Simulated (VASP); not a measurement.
Wanted: the native input for a VASP 6.6.1 run.

| Item | Value |
| --- | --- |
| Task | electric field gradients |
| Functional | PBE |
| Potentials or basis | VASP PAW PBE potentials, release 64 (H, C, N, O) |
| Cutoff | 520 eV |
| k mesh | 4 × 4 × 5 |
| Occupations | fermi-dirac, width 0.02 eV |
| Spin | no spin polarisation |
| Dipole correction | no |
| Further INCAR settings | LREAL = Auto; ALGO = Fast; EDIFF = 1e-08; NBANDS = 38 |

The structure of H4CN2O lies in POSCAR:

```
H4CN2O
1.0
    5.5780000000      0.0000000000      0.0000000000
    0.0000000000      5.5780000000      0.0000000000
    0.0000000000      0.0000000000      4.6860000000
H C N O
8 2 4 2
Direct
    0.2545000000      0.7545000000      0.2908000000
    0.7545000000      0.7455000000      0.7092000000
    0.7455000000      0.2455000000      0.2908000000
    0.2455000000      0.2545000000      0.7092000000
    0.1429000000      0.6429000000      0.9670000000
    0.6429000000      0.8571000000      0.0330000000
    0.8571000000      0.3571000000      0.9670000000
    0.3571000000      0.1429000000      0.0330000000
    0.0000000000      0.5000000000      0.3282000000
    0.5000000000      0.0000000000      0.6718000000
    0.1448700000      0.6448700000      0.1785600000
    0.6448700000      0.8551300000      0.8214400000
    0.8551300000      0.3551300000      0.1785600000
    0.3551300000      0.1448700000      0.8214400000
    0.0000000000      0.5000000000      0.5962800000
    0.5000000000      0.0000000000      0.4037200000
```

One way to write it, as run:

INCAR

```
PREC = Accurate
ENCUT = 520
EDIFF = 1E-8
ISMEAR = -1
SIGMA = 0.02
LREAL = Auto
LASPH = True
NELM = 100
ALGO = Fast
ISIF = 2
LWAVE = False
LCHARG = False
GGA = PE
LEFG = True
NBANDS = 38
```

KPOINTS

```
Automatic mesh
0
Gamma
  4 4 5
```

Potentials or basis: VASP PAW PBE potentials, release 64 (H, C, N, O).

The run is started by

```bash
$ cat potpaw_PBE.64/H/POTCAR potpaw_PBE.64/C/POTCAR potpaw_PBE.64/N/POTCAR potpaw_PBE.64/O/POTCAR > POTCAR
$ mpirun -np 1 vasp_std > vasp.out
```

Results of the run:

The pressure is 5.4 GPa, the largest force is 1.240 eV/Å and the band gap on the k mesh is 5.18 eV, direct.

Caveat: the standard files for N, O and F lose accuracy on very short bonds; an odd mesh through Γ misses points on the zone boundary, where band edges often lie; forces of over 1 eV/Å show positions far from the minimum, so gaps and moduli don't describe the material at rest.

Run time: 3.2 min on 1 thread of Intel(R) Xeon(R) Platinum 8488C (Sapphire Rapids) (shared host), peak memory 0.26 GiB.
